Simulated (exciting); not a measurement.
Set up this calculation in exciting sodium, as the native input.

| Property | Result |
| --- | --- |
| Task | single point |
| Functional | PBE |
| Potentials or basis | all-electron LAPW+lo, shipped species files, valence relativity iora* |
| rgkmax | 7.5 |
| k mesh | 10 × 10 × 10 |
| Occupations | gaussian, width 0.011 eV |
| Spin | no spin polarisation |
| outputlevel | low |
| gmaxvr (cutoff of density and potential) | 14 1/bohr |
| lmaxapw (and lmaxmat) | 10 |
| lmaxvr | 8 |
| nempty | 14 |
| Valence relativity | iora* |
| epsengy | 1e-05 Ha |
| epspot | 1e-05 Ha |
| maxscl | 60 |
| Muffin-tin radii | Ta 2.3, C 1.45 bohr |

The system is TaC.

```
Ta C
1.0
     0.00000    2.22300    2.22300
     2.22300    0.00000    2.22300
     2.22300    2.22300    0.00000
Ta C
1 1
Cartesian
  0.0000 0.0000 0.0000
  2.2230 2.2230 2.2230
```

These files were run (other wordings do the same):

input.xml

```xml
<input>
  <title>TaC</title>
  <structure speciespath="./" tshift="false">
    <crystal scale="1">
      <basevect>0.000000000000 4.200861175043 4.200861175043</basevect>
      <basevect>4.200861175043 0.000000000000 4.200861175043</basevect>
      <basevect>4.200861175043 4.200861175043 0.000000000000</basevect>
    </crystal>
    <species speciesfile="Ta.xml" rmt="2.3">
      <atom coord="0.000000000000 0.000000000000 0.000000000000"/>
    </species>
    <species speciesfile="C.xml" rmt="1.45">
      <atom coord="0.500000000000 0.500000000000 0.500000000000"/>
    </species>
  </structure>
  <groundstate do="fromscratch" ngridk="10 10 10" rgkmax="7.5" gmaxvr="14" lmaxapw="10" lmaxmat="10" lmaxvr="8" xctype="GGA_PBE" stype="Gaussian" swidth="0.00040424" nempty="14" ValenceRelativity="iora*" epsengy="1e-05" epspot="1e-05" maxscl="60" tforce="true" outputlevel="low"/>
</input>
```

Potentials or basis: all-electron LAPW+lo, shipped species files, valence relativity iora*.

Launch:

```console
$ OMP_NUM_THREADS=1 exciting_smp
```

It gave:

| Property | Result |
| --- | --- |
| Band gap on the k mesh | none (metal or under the smearing width) |

It took 2.7 min on 1 thread of Arm Neoverse V2, on a shared host, peak memory 0.13 GiB.
